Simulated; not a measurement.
**RbAlF₄ (P4/mmm)**

Computed with DFT PBE, scalar-relativistic, plane waves, PAW.

Settings: cutoff 420 eV, Γ-centred mesh 6×6×4 on the computed 6-atom cell, Gaussian smearing of 0.02 eV; no spin polarisation.

The structure is relaxed at this level of theory with its symmetry kept. Whether it is the stable form of this composition wasn't checked.

```
Rb Al F
1.0
     3.71924    0.00000    0.00000
     0.00000    3.71924    0.00000
     0.00000    0.00000    6.40572
Rb Al F
1 1 4
Direct
  0.50000 0.50000 0.50000
  0.00000 0.00000 0.00000
  0.50000 0.00000 0.00000
  0.00000 0.50000 0.00000
  0.00000 0.00000 0.27838
  0.00000 0.00000 0.72162
```

```
Space group                                                                                                                                 : P4/mmm (No. 123)
Volume per atom                                                                                                                             : 14.77 Å³
Formation energy from the elements' standard states (uncorrected)                                                                           : -3.333 eV/atom
Kohn–Sham band gap                                                                                                                          : 6.86 eV, indirect from X to Γ
Löwdin character of the top 1 eV of the valence band                                                                                        : F 2p 98 %
Löwdin character of the lowest 1 eV of the conduction band                                                                                  : Rb 5s 58 %, F 2s 17 %, Al 3s 13 %
Electron masses at the edge by Cartesian direction of the standard setting (m_e; degenerate bands sorted by energy; no spin-orbit coupling) : x: 0.50; y: 0.50; z: 0.51
Hole masses at the edge by Cartesian direction of the standard setting (m_e; degenerate bands sorted by energy; no spin-orbit coupling)     : x: 17; y: 2.6; z: 2.6
Bulk modulus                                                                                                                                : 52 GPa
Its pressure derivative                                                                                                                     : 5.2
Electronic dielectric constant xx, yy, zz of the standard setting (independent particles)                                                   : 2.1, 2.1, 2.1
Bader charges (e)                                                                                                                           : Rb (1 in the cell) 0.91, Al (1 in the cell) 2.61, F (2 in the cell) -0.89, F (2 in the cell) -0.87
```

Cost: 15 of the runs behind this took 1.9 to 68 s of wall time each (median 18 s), on one thread of Arm Neoverse V2 (where recorded). Among them: PBE fixed-volume relaxation (7 runs), 16 to 22 s each; PBE cell relaxation, 34 s; PBE single point, 45 s. Launch command of the longest: `dft run input.yaml --threads 1 --pin off --max-ram 2560MiB --backend cpu --events-out ev --progress --plain --runs-dir out`. This isn't a like-for-like benchmark. Some hosts were shared, and the program was a development build.
